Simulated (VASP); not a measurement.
# Mg2Si (Fm-3m) in VASP: a series of runs

Runs on Mg2Si. Level: PBEsol. Tasks: single point, relaxation of cell and atoms.

All numbers are computed with VASP 6.6.1; they aren't measurements. Logs are shortened: lines on timing, memory, paths and dates and some standing lists are left out, and cuts for length are marked.

## Step 1: The cell of the first run

It takes space group Fm-3m (No. 225, cubic). The conventional cell has a = 6.326 Å, b = 6.326 Å, c = 6.326 Å, α = 90.00°, β = 90.00°, γ = 90.00°. Mg (site symmetry -43m) has 4 Si at 2.74 Å and 6 Mg at 3.16 Å within 3.6 Å. Si (site symmetry m-3m) has 8 Mg at 2.74 Å within 3.6 Å.

## Step 2: Single point, PBEsol

INCAR

```
ALGO     = Normal         # electronic algorithm
EDIFF    = 1E-6           # SCF threshold, eV
ENCUT    = 520            # plane-wave cutoff, eV
GGA      = PS             # functional
ISIF     = 2              # what is computed and relaxed
ISMEAR   = 0              # smearing method
LASPH    = True           # aspherical terms in the spheres
LCHARG   = False          # write CHGCAR
LREAL    = False          # projectors in reciprocal space
LWAVE    = False          # write WAVECAR
NBANDS   = 11             # bands
NELM     = 60             # most SCF steps
PREC     = Accurate       # precision mode
SIGMA    = 0.01           # smearing width, eV
```

KPOINTS

```
k-points
0
Gamma
  10 10 10
```

POSCAR

```
Mg2Si
1.0
    0.0000000000      3.1630558917      3.1630558917
    3.1630558917      0.0000000000      3.1630558917
    3.1630558917      3.1630558917      0.0000000000
Mg Si
2 1
Direct
    0.2500000000      0.2500000000      0.2500000000
    0.7500000000      0.7500000000      0.7500000000
    0.0000000000      0.0000000000      0.0000000000
```

Potentials or basis: VASP PAW PBE potentials, release 64 (Mg, Si).

Launch:

```console
> cat potpaw_PBE.64/Mg/POTCAR potpaw_PBE.64/Si/POTCAR > POTCAR
> mpirun -np 1 vasp_std > vasp.out
```

OUTCAR:

```text
EDIFF = 1E-6
   ENCUT = 520
   GGA = PS
   ISIF = 2
   ISMEAR = 0
   LASPH = True
   LREAL = False
   NELM = 60
   PREC = Accurate

 ion  position               nearest neighbor table
   1  0.250  0.250  0.250-   3 2.74   3 2.74   3 2.74   3 2.74   2 3.16   2 3.16   2 3.16   2 3.16
                             2 3.16   2 3.16
   2  0.750  0.750  0.750-   3 2.74   3 2.74   3 2.74   3 2.74   1 3.16   1 3.16   1 3.16   1 3.16
                             1 3.16   1 3.16
   3  0.000  0.000  0.000-   2 2.74   1 2.74   2 2.74   1 2.74   2 2.74   2 2.74   1 2.74   1 2.74

  LATTYP: Found a face centered cubic cell.
 ALAT       =     6.3261117834

  Lattice vectors:

 A1 = (   0.0000000000,   3.1630558917,   3.1630558917)
 A2 = (   3.1630558917,   0.0000000000,   3.1630558917)
 A3 = (   3.1630558917,   3.1630558917,   0.0000000000)

Analysis of symmetry for initial positions (statically):
=====================================================================
 Subroutine PRICEL returns:
 Original cell was already a primitive cell.

 Routine SETGRP: Setting up the symmetry group for a
 face centered cubic supercell.

 Subroutine GETGRP returns: Found 48 space group operations
 (whereof 48 operations were pure point group operations)
 out of a pool of 48 trial point group operations.

The static configuration has the point symmetry O_h .

Analysis of symmetry for dynamics (positions and initial velocities):
=====================================================================
 Subroutine PRICEL returns:
 Original cell was already a primitive cell.

 Routine SETGRP: Setting up the symmetry group for a
 face centered cubic supercell.

 Subroutine GETGRP returns: Found 48 space group operations
 (whereof 48 operations were pure point group operations)
 out of a pool of 48 trial point group operations.

The dynamic configuration has the point symmetry O_h .

 Subroutine INISYM returns: Found 48 space group operations
 (whereof 48 operations are pure point group operations),
 and found     1 'primitive' translations

----------------------------------------------------------------------------------------

                                     Primitive cell

  volume of cell :      63.2923

  direct lattice vectors                    reciprocal lattice vectors
     0.000000000  3.163055892  3.163055892    -0.158074981  0.158074981  0.158074981
     3.163055892  0.000000000  3.163055892     0.158074981 -0.158074981  0.158074981
     3.163055892  3.163055892  0.000000000     0.158074981  0.158074981 -0.158074981

  length of vectors
     4.473236541  4.473236541  4.473236541     0.273793899  0.273793899  0.273793899

  position of ions in fractional coordinates (direct lattice)
     0.250000000  0.250000000  0.250000000
     0.750000000  0.750000000  0.750000000
     0.000000000  0.000000000  0.000000000

  ion indices of the primitive-cell ions
   primitive index   ion index
                 1           1
                 2           2
                 3           3

----------------------------------------------------------------------------------------

 KPOINTS: k-points

Automatic generation of k-mesh.
 Grid dimensions read from file:
 generate k-points for:   10   10   10

 Generating k-lattice:

  Cartesian coordinates                     Fractional coordinates (reciprocal lattice)
    -0.015807498  0.015807498  0.015807498     0.100000000  0.000000000  0.000000000
     0.015807498 -0.015807498  0.015807498     0.000000000  0.100000000  0.000000000
     0.015807498  0.015807498 -0.015807498     0.000000000  0.000000000  0.100000000

  Length of vectors
     0.027379390  0.027379390  0.027379390

  Shift w.r.t. Gamma in fractional coordinates (k-lattice)
     0.000000000  0.000000000  0.000000000

 Subroutine IBZKPT returns following result:
 ===========================================

 Found     47 irreducible k-points:

 Following reciprocal coordinates:
            Coordinates               Weight
  0.000000  0.000000  0.000000      1.000000
  0.100000  0.000000  0.000000      8.000000
  0.200000  0.000000  0.000000      8.000000
  0.300000  0.000000  0.000000      8.000000
  0.400000  0.000000  0.000000      8.000000
  0.500000  0.000000  0.000000      4.000000
[... 16 lines left out ...]
  0.300000  0.300000  0.000000      6.000000
  0.400000  0.300000  0.000000     24.000000
 [... further k-points ...]
   k-points           NKPTS =     47   k-points in BZ     NKDIM =     47   number of bands    NBANDS=     11
   number of dos      NEDOS =    301   number of ions     NIONS =      3
   total plane-waves  NPLWV =  46656
   dimension x,y,z NGX =    36 NGY =   36 NGZ =   36
   dimension x,y,z NGXF=    72 NGYF=   72 NGZF=   72
   ions per type =               2   1
   NGX,Y,Z   is equivalent  to a cutoff of  13.38, 13.38, 13.38 a.u.
   NGXF,Y,Z  is equivalent  to a cutoff of  26.76, 26.76, 26.76 a.u.
 SYSTEM =  unknown system
   PREC   = accura    normal or accurate (medium, high low for compatibility)
   ISTART =      0    job   : 0-new  1-cont  2-samecut
   ICHARG =      2    charge: 1-file 2-atom 10-const
   ISPIN  =      1    spin polarized calculation?
   LNONCOLLINEAR =      F non collinear calculations
   LSORBIT =      F    spin-orbit coupling
   LASPH  =      T    aspherical Exc in radial PAW
   ENCUT  =  520.0 eV  38.22 Ry    6.18 a.u.   8.32  8.32  8.32*2*pi/ulx,y,z
   NELM   =     60;   NELMIN=  2; NELMDL= -5     # of ELM steps
   EDIFF  = 0.1E-05   stopping-criterion for ELM
   LREAL  =      F    real-space projection
   EDIFFG = 0.1E-04   stopping-criterion for IOM
   NSW    =      0    number of steps for IOM
   IBRION =     -1    ionic relax: 0-MD 1-quasi-New 2-CG
   NFREE  =      0    steps in history (QN), initial steepest desc. (CG)
   ISIF   =      2    stress and relaxation
   ISYM   =      2    0-nonsym 1-usesym 2-fastsym
   POTIM  = 0.5000    time-step for ionic-motion
   TEBEG  =    0.0;   TEEND  =   0.0 temperature during run
   PSTRESS=    0.0 pullay stress
   NELECT =       8.0000    total number of electrons
   NUPDOWN=      -1.0000    fix difference up-down
   EMIN   =  10.00;   EMAX   =-10.00  energy-range for DOS
   EFERMI =   0.00;   METHOD = LEGACY
   ISMEAR =     0;   SIGMA  =   0.01  broadening in eV -4-tet -1-fermi 0-gaus
   EFERMI_NEDOS =   21; number of points for ismear=-14 and -15
   IALGO  =     38    algorithm
   IMIX   =      4    mixing-type and parameters
     AMIX     =   0.40;   BMIX     =  1.00
     AMIX_MAG =   1.60;   BMIX_MAG =  1.00
  volume/ion in A,a.u.               =      21.10       142.37
  Fermi-wavevector in a.u.,A,eV,Ry     =   0.821589  1.552578  9.184049  0.675009
  Thomas-Fermi vector in A             =   1.932775
   LORBIT       =      0    0 simple, 1 ext, 2 COOP (PROOUT), +10 PAW based schemes
   GGA     = PS    functional components
   LHFCALC =     F    Hartree Fock is set to
   AEXX    =    0.0000 exact exchange contribution
   IVDW    =     0    specifies the selected vdW correction
   LEPSILON=     F    determine dielectric tensor
   LRPA    =     F    only Hartree local field effects (RPA)
 non-spin polarized calculation
 Gauss-broadening in eV      SIGMA  =   0.01
  energy-cutoff  :      520.00
  volume of cell :       63.29
 maximum number of plane-waves:      1724
 NGX is ok and might be reduce to    36
   NGX = 17   NGY = 17   NGZ = 17

 number of electron       8.0000000 magnetization

 Free energy of the ion-electron system (eV)
  ---------------------------------------------------
  ext. energy  EPLUGINS =         0.00000000
  ---------------------------------------------------
  free energy    TOTEN  =        -9.67221409 eV

  energy without entropy =       -9.67221409  energy(sigma->0) =       -9.67221409

 E-fermi :   3.6865     XC(G=0):  -8.9140

 val. band max:        3.6226013084   @ k =   0.0000   0.0000   0.0000
 cond. band min:       3.7344208575   @ k =   0.5000   0.5000   0.0000
 fundamental gap:      0.1118195492
 Fermi energy:         3.6865413887

 k-point     1 :       0.0000    0.0000    0.0000
  band No.  band energies     occupation
      1      -5.5477      2.00000
      2       3.6226      2.00000
      3       3.6226      2.00000
      4       3.6226      2.00000
      5       5.5062      0.00000
      6       6.1824      0.00000
      7       6.1824      0.00000
      8       6.1824      0.00000
      9       9.2576      0.00000
     10       9.2576      0.00000
     11      10.2185      0.00000

 k-point     2 :       0.1000    0.0000    0.0000
  band No.  band energies     occupation
      1      -5.4563      2.00000
      2       2.7859      2.00000
      3       3.5165      2.00000
      4       3.5165      2.00000
      5       5.7165      0.00000
      6       6.3736      0.00000
      7       6.3736      0.00000
      8       6.6397      0.00000
      9       8.7947      0.00000
     10       8.7947      0.00000
     11      10.4817      0.00000

 k-point     3 :       0.2000    0.0000    0.0000
  band No.  band energies     occupation
      1      -5.1901      2.00000
      2       1.4526      2.00000
      3       3.2964      2.00000
      4       3.2964      2.00000
      5       5.4521      0.00000
      6       6.6490      0.00000
      7       6.6490      0.00000
      8       7.8839      0.00000
      9       8.4681      0.00000
     10       8.4681      0.00000
     11       9.9924      0.00000

 k-point     4 :       0.3000    0.0000    0.0000
  band No.  band energies     occupation
      1      -4.7814      2.00000
      2       0.1982      2.00000
      3       3.0925      2.00000
      4       3.0925      2.00000
      5       5.1616      0.00000
      6       6.5108      0.00000
      7       6.5108      0.00000
      8       8.7580      0.00000
      9       9.0451      0.00000
     10       9.0451      0.00000
     11       9.9754      0.00000

 k-point     5 :       0.4000    0.0000    0.0000
  band No.  band energies     occupation
      1      -4.3272      2.00000
      2      -0.7834      2.00000
      3       2.9609      2.00000
      4       2.9609      2.00000
      5       4.9718      0.00000
      6       6.2507      0.00000
      7       6.2507      0.00000
      8       8.6621      0.00000
      9      10.2313      0.00000
     10      10.2313      0.00000
     11      11.1196      0.00000
[... 211 lines left out ...]
 k-point    21 :      -0.3000    0.2000    0.0000
  band No.  band energies     occupation
      1      -4.2138      2.00000
      2      -0.2418      2.00000
      3       1.0936      2.00000
      4       2.8191      2.00000
      5       5.4274      0.00000
      6       7.1287      0.00000
      7       7.2243      0.00000
      8       8.4143      0.00000
      9       8.4422      0.00000
     10      11.2192      0.00000
     11      11.7171      0.00000

 k-point    22 :      -0.2000    0.2000    0.0000
  band No.  band energies     occupation
      1      -4.6421      2.00000
      2       0.5244      2.00000
      3       1.4610      2.00000
      4       3.1590      2.00000
      5       5.9019      0.00000
      6       7.1654      0.00000
      7       7.2038      0.00000
      8       7.4301      0.00000
      9       7.5167      0.00000
     10      11.5298      0.00000
     11      11.8469      0.00000

 k-point    23 :       0.3000    0.3000    0.0000
  band No.  band energies     occupation
      1      -4.5156      2.00000
      2       0.6307      2.00000
      3       2.1058      2.00000
      4       2.1058      2.00000
      5       4.5636      0.00000
      6       4.7761      0.00000
      7       9.0768      0.00000
      8       9.0768      0.00000
      9       9.9053      0.00000
     10      10.5726      0.00000
     11      13.0346      0.00000

 k-point    24 :       0.4000    0.3000    0.0000
  band No.  band energies     occupation
      1      -4.1563      2.00000
      2       0.0420      2.00000
      3       1.5844      2.00000
      4       1.9600      2.00000
      5       4.3906      0.00000
      6       4.9294      0.00000
      7       9.1095      0.00000
      8       9.1936      0.00000
      9      11.2558      0.00000
     10      11.4710      0.00000
     11      12.9186      0.00000

 [... further k-points ...]
[... 5 lines left out ...]
  --------------------------------------------------------------------------------------
  -------------------------------------------------------------------------------------
  Total       -0.0137279     -0.0137279     -0.0137279      0.0000000      0.0000000      0.0000000
  in kB       -0.3475067     -0.3475067     -0.3475067      0.0000000      0.0000000      0.0000000
  external PRESSURE =      -0.3475067 kB  Pullay stress =       0.0000000 kB

 VOLUME and BASIS-vectors are now :
 -----------------------------------------------------------------------------
  energy-cutoff  :      520.00
  volume of cell :       63.29
      direct lattice vectors                 reciprocal lattice vectors
     0.000000000  3.163055892  3.163055892    -0.158074981  0.158074981  0.158074981
     3.163055892  0.000000000  3.163055892     0.158074981 -0.158074981  0.158074981
     3.163055892  3.163055892  0.000000000     0.158074981  0.158074981 -0.158074981

 POSITION                                       TOTAL-FORCE (eV/Angst)
 -----------------------------------------------------------------------------------
      1.58153      1.58153      1.58153         0.000000      0.000000      0.000000
      4.74458      4.74458      4.74458        -0.000000     -0.000000     -0.000000
      0.00000      0.00000      0.00000        -0.000000      0.000000     -0.000000
 -----------------------------------------------------------------------------------
    total drift:                               -0.000000     -0.000000     -0.000000

  FREE ENERGIE OF THE ION-ELECTRON SYSTEM (eV)
  ---------------------------------------------------
  free  energy   TOTEN  =        -9.6722140931 eV

  energy  without entropy=       -9.6722140931  energy(sigma->0) =       -9.67221409
```

Run time: 60 s. Hardware: 1 thread of Intel Xeon Platinum 8259CL at 2.50GHz (Skylake/Cascade Lake), shared host; peak memory 0.21 GiB.

What came out:

| Property | Result |
| --- | --- |
| Free energy | -9.6722 eV |
| Pressure | 0.0 GPa |
| Band gap on the k mesh | 0.11 eV (least direct gap 1.88 eV) |

Levels at points of the mesh, in eV from the valence-band top:
```
           k point  band 2  band 3  band 4  band 5  band 6  band 7
(0.00, 0.00, 0.00)    0.00    0.00    0.00    1.88    2.56    2.56
(0.50, 0.00, 0.00)   -4.82   -0.71   -0.71    1.28    2.52    2.52
(0.50, 0.50, 0.00)   -4.47   -1.97   -1.97    0.11    0.41    7.95
```

Caveat: the PAW data sets were made with another functional, which shifts forces and pressure a little. A k mesh can miss the band edges.

## Step 3: Relaxation of cell and atoms, PBEsol

INCAR

```
  PREC = Accurate
  ENCUT = 600
  EDIFF = 1E-7
  ISMEAR = 0
  SIGMA = 0.01
  LREAL = F
  LASPH = T
  NELM = 80
  ALGO = Normal
  ISIF = 3
  LWAVE = F
  LCHARG = F
  GGA = PS
  IBRION = 2
  NSW = 80
  EDIFFG = -0.001
```

KPOINTS

```
regular mesh
0
Gamma
  10 10 10
```

POSCAR is that of step 2.

Potentials or basis: VASP PAW PBE potentials, release 64 (Mg, Si).

Launch:

```console
> cat potpaw_PBE.64/Mg/POTCAR potpaw_PBE.64/Si/POTCAR > POTCAR
> mpirun -np 1 vasp_std > vasp.out
```

Run time: 65 s. Hardware: 1 thread of Intel Xeon Platinum 8259CL at 2.50GHz (Skylake/Cascade Lake), shared host; peak memory 0.22 GiB.

Results (log left out):

```
Free energy                           : -9.6724 eV
Relaxed volume                        : 21.08 Å³/atom
Relaxed cell                          : a = 4.472 Å, b = 4.472 Å, c = 4.472 Å, α = 60.00°, β = 60.00°, γ = 60.00°
Space group after relaxing (to 0.1 Å) : Fm-3m (No. 225)
Energy gained by relaxing             : 0.0 meV/atom
Ionic steps                           : 2
Pressure after relaxing               : 0.0 GPa
Band gap on the k mesh                : 0.11 eV (least direct gap 1.89 eV)
```

Final structure:
```cif
data_structure
_symmetry_space_group_name_H-M 'P 1'
_symmetry_Int_Tables_number 1
_cell_length_a 4.4722
_cell_length_b 4.4722
_cell_length_c 4.4722
_cell_angle_alpha 60.000
_cell_angle_beta 60.000
_cell_angle_gamma 60.000
_cell_volume 63.25
loop_
_atom_site_label
_atom_site_type_symbol
_atom_site_fract_x
_atom_site_fract_y
_atom_site_fract_z
_atom_site_occupancy
Mg1 Mg 0.25000 0.25000 0.25000 1
Mg2 Mg 0.75000 0.75000 0.75000 1
Si1 Si 0.00000 0.00000 0.00000 1
```

Levels at points of the mesh, in eV from the valence-band top:
```csv
k point,band 2,band 3,band 4,band 5,band 6,band 7
"(0.00, 0.00, 0.00)",0.00,0.00,0.00,1.89,2.56,2.56
"(0.50, 0.00, 0.00)",-4.82,-0.71,-0.71,1.29,2.52,2.52
"(0.50, 0.50, 0.00)",-4.47,-1.97,-1.97,0.11,0.41,7.95
```

Caveat: the PAW data sets were made with another functional, which shifts forces and pressure a little. A k mesh can miss the band edges.
